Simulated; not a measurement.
SnAs single point

Input file of the program:

```yaml
crystal:
  lattice:
    - [0.0, 2.834087, 2.834087]
    - [2.834087, 0.0, 2.834087]
    - [2.834087, 2.834087, 0.0]
  atoms:
    - { symbol: Sn, position: [0.0, 0.0, 0.0] }
    - { symbol: As, position: [0.5, 0.5, 0.5] }
  symmetry: { tolerance: 0.0003 }
kpoints:
  mp_grid: { grid: [10, 10, 10], shift: [0, 0, 0] }
  band_path:
    path:
      - [0.0, 0.0, 0.0]
      - [0.5, 0.0, 0.5]
      - [0.625, 0.25, 0.625]
      - [0.375, 0.375, 0.75]
      - [0.0, 0.0, 0.0]
      - [0.5, 0.5, 0.5]
      - [0.5, 0.25, 0.75]
      - [0.5, 0.0, 0.5]
    npoints: 8
magnetization:
  spin_polarized: false
scf:
  occupations: { method: fermi_dirac }
  lower_state_search: "off"
  max_iter: 200
hamiltonian:
  pseudopotentials: { kind: paw }
  xc: pbe
basis:
  ecutwfc: 420
  fft_grid_basis: typed
output:
  forces: true
  stress: true
  eigenvalues: true
  bader: true
  populations: true
  elf: true
  write_potential: true
  volumetric_format: npy
  dos:
    e_range: [-12, 8]
    de: 0.05
    projected: { site_lists: { As: [As], Sn: [Sn] } }
checkpoint:
  read: saved_state
```

The saved state is an earlier solution for the same cell, perhaps on another mesh. 

Parts of the output:

```
Pseudopotentials: kind: paw
Pseudopotential: Sn, paw, valence charge 14, recommended cutoff 420 eV (normal), Sn.paw
Pseudopotential: As, paw, valence charge 15, recommended cutoff 420 eV (normal), As.paw
Functional definition: PBE
  exchange = pbe_x(kappa = kappa, mu = beta*pi^2/3)
  correlation = pbe_c(beta = beta)
Crystal: 2 atoms, lattice volume = 45.527 Å³
Basis set: ecut = 420 eV, 893 PW (Γ), exchange–correlation on 54×54×54 points (8 copies of the dense FFT grid, shifted against one another)
Bands: 19, of which v1, the nominal top of the filled ones, is band 15 counted from 1 (14 counted from 0)
Symmetry: 48 space group operations
Space group: Fm-3m (ITA 225), of the structure as read, at distance tolerance 1.1e-3 Å
k-points: 47 of 1000
Initial density: read from a saved state, or passed on in memory by an earlier SCF of this step, an earlier step, the calling program or the single point that the run made first
Functional: x = pbe(κ = 0.804, μ = 0.2195), c = pbe(β = 0.0667)
Free energy (F): -10880.4189 eV
Harris-Foulkes:  -10880.4189 eV  (|F-HF|=1.88e-9)
Internal energy: -10880.3949 eV  (E = F + TS)
E sigma→0 (E₀):  -10880.4069 eV
Entropy (-TS):   -0.0239 eV (-11.967 meV/atom)
Fermi energy:    11.6650 eV
--- Per-component energies (eV) ---
  E_band       = -285.1128
  E_kinetic    = 291.1079
  E_local      = -2428.8898  (includes V_loc(G=0)·N_el)
  E_nonlocal   = -702.8058
  E_hartree    = 1427.6672
  E_xc         = -462.6200
  E_vxc        = -176.4735  (∫ρ·V_xc dr)
  E_paw        = -5971.6796  (= ΣΔE_a)
  E_vpaw       = -123.3792  (= ΣTr[D̂ρ^β])
  E_aug_tail   = 0.0000  (compensation charges beyond the density's cutoff)
  E_ewald      = -3033.1749
  E_smearing   = -0.0239  (= −TS)
--- Stress (GPa, compression-positive) ---
        5.4336       0.0000       0.0000
        0.0000       5.4336       0.0000
        0.0000       0.0000       5.4336
  P = ⅓ Tr σ = 5.4336 GPa (54.336 kbar)
--- Löwdin populations: 2 sites ---
  site symbol       q [e]
     0     Sn     13.6488
     1     As     15.2859
  spilling = 0.0023 (of n_electrons = 29.0000)
--- Bader charges: 2 sites ---
  site symbol  charge [e]  shift [e]
     0     Sn      0.6926     0.0000
     1     As     -0.6926     0.0000
```

Origin: a database entry at a rescaled volume.

The run behind this (2 atoms in its input) took 10 s (wall time) on one thread (processor not recorded). The program was a development build.
